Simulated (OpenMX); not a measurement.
The system is HgTe.

```
CELL_PARAMETERS angstrom
-3.04560 3.04560 1.55941
3.04560 -3.04560 1.55941
3.04560 3.04560 -1.55941
ATOMIC_POSITIONS crystal
Hg 0.75000 0.25000 0.50000
Te 0.00000 0.00000 0.00000
```

Measurements of this composition are mostly on another form, of space group No. 216.

- Program: OpenMX 3.8.5
- Task: single point
- Functional: PBE
- Potentials or basis: OpenMX 2013 PBE set, Hg8.0-s3p2d2f1, Te7.0-s3p2d2f1, grid cutoff 500 Ry
- k mesh: 11 × 11 × 11
- Occupations: fermi-dirac, width 0.05 eV
- Spin: no spin polarisation

On this cell: pressure 1.9 GPa; largest force under 0.003 eV/Å; band gap on the k mesh none (metal or under the smearing width).

The same run follows on a disturbed copy (atoms moved at random, drawn with an rms of 0.05 Å):

```xyz
2
Lattice="-3.0456 3.0456 1.5594 3.0456 -3.0456 1.5594 3.0456 3.0456 -1.5594" Properties=species:S:1:pos:R:3 pbc="T T T"
Hg   -0.0001    3.0719    0.7932
Te    0.0005   -0.0112   -0.0097
```

Q: What changes?

A: The energy (extrapolated to zero smearing) moves by +0.8 meV/atom; pressure 1.9 GPa; largest force 0.089 eV/Å; band gap on the k mesh none (metal or under the smearing width).

Forces in eV/Å, atoms in the order of the input:
```
Hg   0.010 -0.087  0.000
Te  -0.021  0.086  0.008
```

The forces don't sum to zero, so they hold noise of the program's grid.

Caveats: the basis of atomic orbitals isn't converged, which shifts pressures, moduli and gaps.

Time and hardware: of two timed runs behind this (PBE single point; inputs of 2 atoms), the shorter took 3.1 min of wall time and the longer 3.4 min, on one thread of Arm Neoverse V1. Launch command: `openmx HgTe.dat -nt 1 > HgTe.std`. The hosts were shared with other jobs, which can slow a run.
